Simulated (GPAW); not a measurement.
# HRh: Fermi surface with revPBE+D4

The system is HRh.

```
CELL_PARAMETERS angstrom
0.00000 2.01248 2.01248
2.01248 0.00000 2.01248
2.01248 2.01248 0.00000
ATOMIC_POSITIONS crystal
Rh 0.00000 0.00000 0.00000
H 0.50000 0.50000 0.50000
```

The cell comes from a database or a generator and needn't be the stable form of this composition.

- Program: GPAW 26.7.0
- Task: Fermi surface
- Functional: revPBE
- Dispersion: D4
- Potentials or basis: the program's PAW data sets (release 1.2.1) made for this functional
- Cutoff: 510 eV
- Basis: pw
- k mesh: 6 × 6 × 6
- Occupations: fermi-dirac, width 0.01 eV
- Spin: no spin polarisation
- Maxiter: 150
- Fermi k mesh: 10 × 10 × 10

```
Pressure                   : -6.4 GPa
Band gap on the k mesh     : none (metal or under the smearing width)
Dispersion energy per atom : -0.850 eV
```

Levels at points of the mesh, in eV from the Fermi level:
| k point | band 4 | band 5 | band 6 | band 7 | band 8 | band 9 | band 10 | band 11 | band 12 | band 13 |
| --- | --- | --- | --- | --- | --- | --- | --- | --- | --- | --- |
| (0.00, 0.00, 0.00) | -10.83 | -2.85 | -2.85 | -2.85 | -1.33 | -1.33 | 11.27 | 15.25 | 17.13 | 17.13 |
| (0.50, 0.50, 0.00) | -8.81 | -5.17 | -0.11 | 0.42 | 0.42 | 1.52 | 5.69 | 10.15 | 10.15 | 13.57 |
| (0.50, 0.50, 0.50) | -5.74 | -5.45 | -3.18 | -3.18 | -0.01 | -0.01 | 5.98 | 9.76 | 18.99 | 18.99 |

Run time: 12 s on 1 thread of Arm Neoverse V1, on a shared host, peak memory 0.15 GiB.

Caveat: the k mesh is coarse (spacing up to 0.45 Å⁻¹), so the values aren't converged; the cutoff is short for stress and forces, so pressures can be off by a GPa or more; pairwise dispersion overbinds metals, which lowers pressure and volume.
